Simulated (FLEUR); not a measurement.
# Cu2O (Cuprite) (Pn-3m) in FLEUR: notebook

One crystal, Cu2O (Cuprite), is run at these levels: PBEsol; tasks: band structure, equation of state.

Program: FLEUR MaX-R8.1 (later development tree). These are calculated values, not measurements. Logs are shortened: lines on timing, memory, paths and dates and some standing lists are left out, and cuts for length are marked.

**Experimental background.**

From “Importance of surface oxygen vacancies for ultrafast hot carrier relaxation and transport in Cu2O”, 2021, arxiv:2103.03167, for a bulk crystal of Cu2O: band gap 2.17 eV (direct).

From “Phonons, Nature of Bonding and Their Relation to Anomalous Thermal Expansion Behavior of M2O (M=Au, Ag, Cu)”, 2013, arxiv:1311.4701, for a bulk crystal of Cu2O: bulk modulus 112 GPa.

The results are compared with them further down.

## Step 1: Starting point

The structure is cubic, space group Pn-3m (No. 224). The conventional cell has a = 4.260 Å, b = 4.260 Å, c = 4.260 Å, α = 90.00°, β = 90.00°, γ = 90.00°. Around Cu (site symmetry -3m) lie 2 O at 1.84 Å. Around O (site symmetry -43m) lie 4 Cu at 1.84 Å.

## Step 2: Band structure, PBEsol

File inp.xml:

```xml
<?xml version="1.0" encoding="UTF-8" standalone="no"?>
<fleurInput fleurInputVersion="0.39">
   <comment>
      Cu2O                                                                                                
   </comment>
   <calculationSetup>
      <cutoffs Kmax="5.36" Gmax="16.6" GmaxXC="16.6" numbands="0"/>
      <scfLoop itmax="60" minDistance="0.00001" maxIterBroyd="15" imix="Anderson" alpha="0.05" precondParam="0.0" spinf="2.0" sdNocoIR="T"/>
      <coreElectrons ctail="T" frcor="F" kcrel="0" coretail_lmax="0"/>
      <xcFunctional name="PBEs" relativisticCorrections="F"/>
      <magnetism jspins="1"/>
      <soc l_soc="F" theta="0.0" phi="0.0" spav="F"/>
      <expertModes spex="0" secvar="F"/>
      <geometryOptimization l_f="F" forcealpha="1.0" forcemix="BFGS" epsdisp="0.00001" epsforce="0.00001"/>
      <ldaU l_linMix="F" mixParam="0.05" spinf="1.0"/>
   </calculationSetup>
   <cell>
      <bzIntegration valenceElectrons="88.0" mode="hist" fermiSmearingEnergy="0.00183747">
         <kPointListSelection listName="default-1"/>
         <!-- k-points included here -->
         <xi:include xmlns:xi="http://www.w3.org/2001/XInclude" href="kpts.xml"> </xi:include>
      </bzIntegration>
      <!-- symmetry operations included here -->
      <xi:include xmlns:xi="http://www.w3.org/2001/XInclude" href="sym.xml"> </xi:include>
      <bulkLattice scale="1.0">
[... 35 lines left out ...]
         <lo type="SCLO" l="2" n="3" eDeriv="2"/>
      </species>
   </atomSpecies>
   <atomGroups>
      <atomGroup species="Copper (Cu)">
         <relPos label="                   1">1.000/2.000 .0000000000 1.000/2.000</relPos>
         <relPos label="                   2">1.000/2.000 1.000/2.000 .0000000000</relPos>
         <relPos label="                   3">.0000000000 1.000/2.000 1.000/2.000</relPos>
         <relPos label="                   4">.0000000000 .0000000000 .0000000000</relPos>
         <force calculate="T" relaxXYZ="TTT"/>
      </atomGroup>
      <atomGroup species="Oxygen (O)">
         <relPos label="                   5">1.000/4.000 1.000/4.000 1.000/4.000</relPos>
         <relPos label="                   6">-1.000/4.000 -1.000/4.000 -1.000/4.000</relPos>
         <force calculate="T" relaxXYZ="TTT"/>
      </atomGroup>
   </atomGroups>
   <output dos="F" band="F" slice="F">
      <checks vchk="F" cdinf="F"/>
      <bandDOS minEnergy="-.5*Htr" maxEnergy="0.5*Htr" sigma="0.015" storeEVData="T"/>
      <vacuumDOS vacdos="F" integ="F" star="F" nstars="0" locx1="0.0" locy1="0.0" locx2="0.0" locy2="0.0" nstm="0" tworkf="0.0"/>
      <unfoldingBand unfoldBand="F" supercellX="1" supercellY="1" supercellZ="1"/>
      <plotting iplot="0" polar="F">
         <plot TwoD="T" vec1="  1.0  0.0  0.0" vec2="  0.0  1.0  0.0" vec3="  0.0  0.0  1.0" zero="  0.0  0.0  0.0" file="plot"/>
      </plotting>
      <chargeDensitySlicing numkpt="0" minEigenval="0.0" maxEigenval="0.0" nnne="0" pallst="F"/>
      <specialOutput eonly="F"/>
      <moessbauerParams electricFieldGradient="T" isomerShift="T" coreHyperfine="T" valenceHyperfine="T"/>
      <magneticCircularDichroism mcd="F" energyLo="-10.0" energyUp="0.0"/>
   </output>
  <!-- We include the file relax.xml here to enable relaxations (see documentation) -->
  <xi:include xmlns:xi="http://www.w3.org/2001/XInclude" href="relax.xml"> <xi:fallback/> </xi:include>
</fleurInput>
```

File crystal.txt:

```
Cu2O
&input cartesian=F /
4.2600000000  0.0000000000  0.0000000000
0.0000000000  4.2600000000  0.0000000000
0.0000000000  0.0000000000  4.2600000000
1.8897261246
1.0 1.0 1.0

6
29 0.7500000000  0.2500000000  0.7500000000
29 0.7500000000  0.7500000000  0.2500000000
29 0.2500000000  0.7500000000  0.7500000000
29 0.2500000000  0.2500000000  0.2500000000
8 0.5000000000  0.5000000000  0.5000000000
8 0.0000000000  0.0000000000  0.0000000000

&kpt div1=6 div2=6 div3=6 gamma=T /
```

File inp.xml (bands):

```
<?xml version="1.0" encoding="UTF-8" standalone="no"?>
<fleurInput fleurInputVersion="0.39">
   <comment>
      Cu2O                                                                                                
   </comment>
   <calculationSetup>
      <cutoffs Kmax="5.36" Gmax="16.6" GmaxXC="16.6" numbands="0"/>
      <scfLoop itmax="60" minDistance="0.00001" maxIterBroyd="15" imix="Anderson" alpha="0.05" precondParam="0.0" spinf="2.0" sdNocoIR="T"/>
      <coreElectrons ctail="T" frcor="F" kcrel="0" coretail_lmax="0"/>
      <xcFunctional name="PBEs" relativisticCorrections="F"/>
      <magnetism jspins="1"/>
      <soc l_soc="F" theta="0.0" phi="0.0" spav="F"/>
      <expertModes spex="0" secvar="F"/>
      <geometryOptimization l_f="F" forcealpha="1.0" forcemix="BFGS" epsdisp="0.00001" epsforce="0.00001"/>
      <ldaU l_linMix="F" mixParam="0.05" spinf="1.0"/>
   </calculationSetup>
   <cell>
      <bzIntegration valenceElectrons="88.0" mode="hist" fermiSmearingEnergy="0.00183747">
         <kPointListSelection listName="path-1"/>
         <!-- k-points included here -->
         <xi:include xmlns:xi="http://www.w3.org/2001/XInclude" href="kpts.xml"> </xi:include>
      </bzIntegration>
      <!-- symmetry operations included here -->
      <xi:include xmlns:xi="http://www.w3.org/2001/XInclude" href="sym.xml"> </xi:include>
[... 36 lines left out ...]
         <lo type="SCLO" l="2" n="3" eDeriv="2"/>
      </species>
   </atomSpecies>
   <atomGroups>
      <atomGroup species="Copper (Cu)">
         <relPos label="                   1">1.000/2.000 .0000000000 1.000/2.000</relPos>
         <relPos label="                   2">1.000/2.000 1.000/2.000 .0000000000</relPos>
         <relPos label="                   3">.0000000000 1.000/2.000 1.000/2.000</relPos>
         <relPos label="                   4">.0000000000 .0000000000 .0000000000</relPos>
         <force calculate="T" relaxXYZ="TTT"/>
      </atomGroup>
      <atomGroup species="Oxygen (O)">
         <relPos label="                   5">1.000/4.000 1.000/4.000 1.000/4.000</relPos>
         <relPos label="                   6">-1.000/4.000 -1.000/4.000 -1.000/4.000</relPos>
         <force calculate="T" relaxXYZ="TTT"/>
      </atomGroup>
   </atomGroups>
   <output dos="F" band="T" slice="F">
      <checks vchk="F" cdinf="F"/>
      <bandDOS minEnergy="-.5*Htr" maxEnergy="0.5*Htr" sigma="0.015" storeEVData="T"/>
      <vacuumDOS vacdos="F" integ="F" star="F" nstars="0" locx1="0.0" locy1="0.0" locx2="0.0" locy2="0.0" nstm="0" tworkf="0.0"/>
      <unfoldingBand unfoldBand="F" supercellX="1" supercellY="1" supercellZ="1"/>
      <plotting iplot="0" polar="F">
         <plot TwoD="T" vec1="  1.0  0.0  0.0" vec2="  0.0  1.0  0.0" vec3="  0.0  0.0  1.0" zero="  0.0  0.0  0.0" file="plot"/>
      </plotting>
      <chargeDensitySlicing numkpt="0" minEigenval="0.0" maxEigenval="0.0" nnne="0" pallst="F"/>
      <specialOutput eonly="F"/>
      <moessbauerParams electricFieldGradient="T" isomerShift="T" coreHyperfine="T" valenceHyperfine="T"/>
      <magneticCircularDichroism mcd="F" energyLo="-10.0" energyUp="0.0"/>
   </output>
  <!-- We include the file relax.xml here to enable relaxations (see documentation) -->
  <xi:include xmlns:xi="http://www.w3.org/2001/XInclude" href="relax.xml"> <xi:fallback/> </xi:include>
</fleurInput>
```

Potentials or basis: all-electron, FLAPW.

Launch:

```
$ inpgen -f crystal.txt -profile fastHighL
$ # inp.xml edited to the form shown
$ fleur_MPI
$ fleur_MPI   # second run, on inp.xml (bands)
```

Output:

```text
Welcome to FLEUR        (www.flapw.de)
      MaX-Release 8.1          (www.max-centre.eu)

 ========== k-point set info ==========
 Selected k-point list: default-1
 k-point list type: mesh
 6 x 6 x 6
 Number of k points: 20

 ------------Calculation Setup---------------------------
 Number of MPI-tasks      :            1
 Number of PE/node        :            1
 Number of OMP-threads    :            1
 Most efficient MPI parallelization for:
           1           2           4           5          10          20
 Additional eigenvalue parallelization possible
 Number of basis functions:         1586
 Approximate size of matrices (H+S) per k-point:         0.037 GB
 --------------------------------------------------------
 Iteration:     1   Distance:      37.92458662 me/bohr^3
 Iteration:     2   Distance:      27.65253512 me/bohr^3
 Iteration:     3   Distance:      12.09948105 me/bohr^3
 Iteration:     4   Distance:       9.81846876 me/bohr^3
 Iteration:     5   Distance:       8.91355300 me/bohr^3
 Iteration:     6   Distance:       1.85968584 me/bohr^3
 Iteration:     7   Distance:       1.46378615 me/bohr^3
 Iteration:     8   Distance:       0.89459409 me/bohr^3
 Iteration:     9   Distance:       0.12013022 me/bohr^3
 Iteration:    10   Distance:       0.04267172 me/bohr^3
 Iteration:    11   Distance:       0.01743961 me/bohr^3
 Iteration:    12   Distance:       0.00314180 me/bohr^3
 Iteration:    13   Distance:       0.00486287 me/bohr^3
 Iteration:    14   Distance:       0.00011784 me/bohr^3
 Iteration:    15   Distance:       0.00017761 me/bohr^3
 Iteration:    16   Distance:       0.00013070 me/bohr^3
 Iteration:    17   Distance:       0.00004980 me/bohr^3
 Iteration:    18   Distance:       0.00001683 me/bohr^3
 Iteration:    19   Distance:       0.00000590 me/bohr^3

 ********************************************************************
 Run finished successfully
 Stop message:
   all done
 ********************************************************************
```

Wall time 8.1 min (1 thread of Arm Neoverse V1, shared host); peak memory 0.15 GiB.

Results:

| Property | Result |
| --- | --- |
| Free energy | -184078.0400 eV |
| Band gap on the k mesh | 0.50 eV, direct |
| Band gap along the path | 0.50 eV, direct |
| Valence electrons inside the program's atomic spheres | Cu 16.94; O 4.49 (radii Cu 1.83, O 1.4 bohr) |

Levels at the corners of the path, in eV from the valence-band top:
| point | band 41 | band 42 | band 43 | band 44 | band 45 | band 46 | band 47 | band 48 |
| --- | --- | --- | --- | --- | --- | --- | --- | --- |
| Γ | -1.56 | 0.00 | 0.00 | 0.00 | 0.50 | 1.14 | 1.14 | 7.87 |
| X | -1.19 | -1.19 | -0.40 | -0.40 | 2.22 | 2.22 | 4.15 | 4.15 |
| M | -1.21 | -1.21 | -0.66 | -0.66 | 1.84 | 1.84 | 3.80 | 3.80 |
| Γ | -1.56 | 0.00 | 0.00 | 0.00 | 0.50 | 1.14 | 1.14 | 7.87 |
| R | -1.00 | -0.57 | -0.57 | -0.57 | 2.36 | 2.36 | 2.36 | 4.84 |
| X | -1.19 | -1.19 | -0.40 | -0.40 | 2.22 | 2.22 | 4.15 | 4.15 |
| M | -1.21 | -1.21 | -0.66 | -0.66 | 1.84 | 1.84 | 3.80 | 3.80 |
| R | -1.00 | -0.57 | -0.57 | -0.57 | 2.36 | 2.36 | 2.36 | 4.84 |

Core levels (eV from the Fermi level):
```tsv
atom	levels
1 Cu	1s1/2 -8838.5, 2s1/2 -1059.0, 2p1/2 -927.7, 2p3/2 -907.2
2 Cu	1s1/2 -8838.5, 2s1/2 -1059.0, 2p1/2 -927.7, 2p3/2 -907.2
3 Cu	1s1/2 -8838.5, 2s1/2 -1059.0, 2p1/2 -927.7, 2p3/2 -907.2
4 Cu	1s1/2 -8838.5, 2s1/2 -1059.0, 2p1/2 -927.7, 2p3/2 -907.2
5 O	1s1/2 -505.8
6 O	1s1/2 -505.8
```

## Step 3: Equation of state, PBEsol, 12.11 Å³/atom (volume scaled by 0.94)

Changes to inp.xml since step 2:

```diff
@@ -6,3 +6,3 @@
    <calculationSetup>
-      <cutoffs Kmax="5.36" Gmax="16.6" GmaxXC="16.6" numbands="0"/>
+      <cutoffs Kmax="5.54" Gmax="17.2" GmaxXC="17.2" numbands="0"/>
       <scfLoop itmax="60" minDistance="0.00001" maxIterBroyd="15" imix="Anderson" alpha="0.05" precondParam="0.0" spinf="2.0" sdNocoIR="T"/>
@@ -24,3 +24,3 @@
       <xi:include xmlns:xi="http://www.w3.org/2001/XInclude" href="sym.xml"> </xi:include>
-      <bulkLattice scale="1.0">
+      <bulkLattice scale="0.9795861087">
          <bravaisMatrix>
@@ -34,3 +34,3 @@
       <species name="Copper (Cu)" element="Cu" atomicNumber="29">
-         <mtSphere radius="1.83" gridPoints="605" logIncrement="0.02"/>
+         <mtSphere radius="1.77" gridPoints="605" logIncrement="0.02"/>
          <atomicCutoffs lmax="8" lnonsphr="6"/>
@@ -49,3 +49,3 @@
       <species name="Oxygen (O)" element="O" atomicNumber="8">
-         <mtSphere radius="1.4" gridPoints="463" logIncrement="0.023"/>
+         <mtSphere radius="1.36" gridPoints="463" logIncrement="0.023"/>
          <atomicCutoffs lmax="8" lnonsphr="6"/>
```

Potentials or basis: all-electron, FLAPW.

Launch:

```
$ inpgen -f crystal.txt -profile fastHighL
$ # inp.xml edited to the form shown
$ fleur_MPI
```

It took 7.6 min on 1 thread of Arm Neoverse V1, shared host; peak memory 0.16 GiB.

Results (log left out):

```yaml
Free_energy: -184078.0166 eV
Band_gap_on_the_k_mesh: 0.65 eV, direct
Valence_electrons_inside_the_program's_atomic_spheres: Cu 16.80; O 4.37 (radii Cu 1.77, O 1.36 bohr)
```

## Step 4: Equation of state, PBEsol, 12.37 Å³/atom (volume scaled by 0.96)

Changes to inp.xml since step 3:

```diff
@@ -24,3 +24,3 @@
       <xi:include xmlns:xi="http://www.w3.org/2001/XInclude" href="sym.xml"> </xi:include>
-      <bulkLattice scale="0.9795861087">
+      <bulkLattice scale="0.9864848297">
          <bravaisMatrix>
```

Launch:

```
$ inpgen -f crystal.txt -profile fastHighL
$ # inp.xml edited to the form shown
$ fleur_MPI
```

It took 7.8 min on 1 thread of Arm Neoverse V1, shared host; peak memory 0.17 GiB.

It converged, with:

```yaml
Free_energy: -184078.0509 eV
Band_gap_on_the_k_mesh: 0.60 eV, direct
Valence_electrons_inside_the_program's_atomic_spheres: Cu 16.80; O 4.36 (radii Cu 1.77, O 1.36 bohr)
```

## Step 5: Equation of state, PBEsol, 12.88 Å³/atom

Changes to inp.xml since step 4:

```diff
@@ -24,3 +24,3 @@
       <xi:include xmlns:xi="http://www.w3.org/2001/XInclude" href="sym.xml"> </xi:include>
-      <bulkLattice scale="0.9864848297">
+      <bulkLattice scale="1.0000000000">
          <bravaisMatrix>
```

Launch:

```
$ inpgen -f crystal.txt -profile fastHighL
$ # inp.xml edited to the form shown
$ fleur_MPI
```

Wall time 8.5 min (1 thread of Arm Neoverse V1, shared host); peak memory 0.17 GiB.

Results (log left out):

```yaml
Free_energy: -184078.0388 eV
Band_gap_on_the_k_mesh: 0.50 eV, direct
Valence_electrons_inside_the_program's_atomic_spheres: Cu 16.78; O 4.34 (radii Cu 1.77, O 1.36 bohr)
```

## Step 6: Equation of state, PBEsol, 13.40 Å³/atom (volume scaled by 1.04)

Changes to inp.xml since step 5:

```diff
@@ -24,3 +24,3 @@
       <xi:include xmlns:xi="http://www.w3.org/2001/XInclude" href="sym.xml"> </xi:include>
-      <bulkLattice scale="1.0000000000">
+      <bulkLattice scale="1.0131594038">
          <bravaisMatrix>
```

Potentials or basis: all-electron, FLAPW.

Launch:

```
$ inpgen -f crystal.txt -profile fastHighL
$ # inp.xml edited to the form shown
$ fleur_MPI
```

It took 9.7 min on 1 thread of Arm Neoverse V1, shared host; peak memory 0.19 GiB.

Results (log left out):

```yaml
Free_energy: -184077.9357 eV
Band_gap_on_the_k_mesh: 0.41 eV, direct
Valence_electrons_inside_the_program's_atomic_spheres: Cu 16.77; O 4.32 (radii Cu 1.77, O 1.36 bohr)
```

## Step 7: Equation of state, PBEsol, 13.66 Å³/atom (volume scaled by 1.06)

Changes to inp.xml since step 6:

```diff
@@ -24,3 +24,3 @@
       <xi:include xmlns:xi="http://www.w3.org/2001/XInclude" href="sym.xml"> </xi:include>
-      <bulkLattice scale="1.0131594038">
+      <bulkLattice scale="1.0196128224">
          <bravaisMatrix>
```

Launch:

```
$ inpgen -f crystal.txt -profile fastHighL
$ # inp.xml edited to the form shown
$ fleur_MPI
```

Wall time 10 min (1 thread of Arm Neoverse V1, shared host); peak memory 0.19 GiB.

It converged, with:

```
Free energy                                           : -184077.8561 eV
Band gap on the k mesh                                : 0.38 eV, direct
Valence electrons inside the program's atomic spheres : Cu 16.77; O 4.31 (radii Cu 1.77, O 1.36 bohr)
```

## Step 8: Equation of state, PBEsol

No new run: the results of the series are fitted here.

Results:

* Equilibrium volume: 12.56 Å³/atom
* Bulk modulus: 130 GPa
* Pressure derivative of the bulk modulus: 4.3 (rough: it moves with the points fitted)

Energy against volume, from the lowest point:
| volume (Å³/atom) | energy (meV/atom) |
| --- | --- |
| 12.112 | 5.71 |
| 12.369 | 0.00 |
| 12.885 | 2.01 |
| 13.400 | 19.20 |
| 13.658 | 32.46 |

Caveat: the run has no spin polarisation.

## Step 9: Comparison with measurements

Step 2. Against the measured gap of Cu2O, 2.17 eV (direct; quoted in “Importance of surface oxygen vacancies for ultrafast hot carrier relaxation and transport in Cu2O”, 2021, arxiv:2103.03167), the calculated 0.50 eV is off by -1.67 eV. So large a miss can be the level of theory's own, or it may mean another phase, state or a wrong row. The value is that of PBEsol, without temperature or zero-point motion. Semilocal functionals fall short of measured gaps as a rule.

Step 8. A measured bulk modulus of Cu2O is 112 GPa (quoted in “Phonons, Nature of Bonding and Their Relation to Anomalous Thermal Expansion Behavior of M2O (M=Au, Ag, Cu)”, 2013, arxiv:1311.4701); the calculated 130 GPa misses it by +16.5 %. The fit is for a static lattice scaled at fixed shape and fixed fractional positions.
